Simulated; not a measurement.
MgCl2 (started from an entry of an open crystallographic database), relaxed with r2SCAN+rVV10 in a plane-wave code: it is trigonal, P-3m1 (No. 164); conventional cell a = 3.623 Å, c = 5.837 Å, 22.12 Å³ an atom. Mg is surrounded by 6 Cl at 2.50 Å; Cl is surrounded by 3 Mg at 2.50 Å. The primitive cell holds 3 atoms in 66.37 Å³. Calculated for a static, non-magnetic cell.

Computed values: PBE gives a gap of 5.55 eV and PBE0 (25 % exact exchange) 7.69 eV; one over PBE's mean ε∞ is 0.347. HSE06 (6×6×4) gives a least gap of 6.95 eV, direct.

Question: What is the density?

Answer: The cell holds 1 Mg, 2 Cl: M = 1×24.305 + 2×35.450 = 95.21 u in V = 66.37 Å³. ρ = 1.66054 × M/V = 1.66054 × 95.21/66.37 = 2.382 g/cm³, for the static r2SCAN+rVV10 lattice.

Question: Taking the gap as linear in the share of unscreened exchange, estimate the gap of the hybrid whose share is 1/ε∞.

Answer: The slope is (7.69 − 5.55)/0.25 = 8.56 eV per unit share, so E_g ≈ 5.55 + 8.56 × 0.347 = 8.52 eV. The run with that share gives 8.53 eV (6×6×4 mesh), +0.01 eV from the straight line.

Question: At what wavelength does absorption set in by HSE06, excitons left aside?

Answer: λ = 1239.84 eV nm/E: 178 nm for the least gap. That lies in the ultraviolet, so by this gap the crystal is transparent to visible light.

The meshes of the hybrids are coarse, so their gaps aren't converged to the digits shown.

Time and hardware: 8 timed runs behind this (inputs of 3 atoms) needed 2.2 to 66 s of wall time each (median 23 s), on 2 threads of Arm Neoverse V1. Of these: PBE band structure, 3.1 s; r2SCAN+rVV10 relaxation, 21 s; PBE0 single point, 40 s; HSE06 single point, 41 s. Each time covers all that its run computed. The hosts were shared, and the program was a development build.
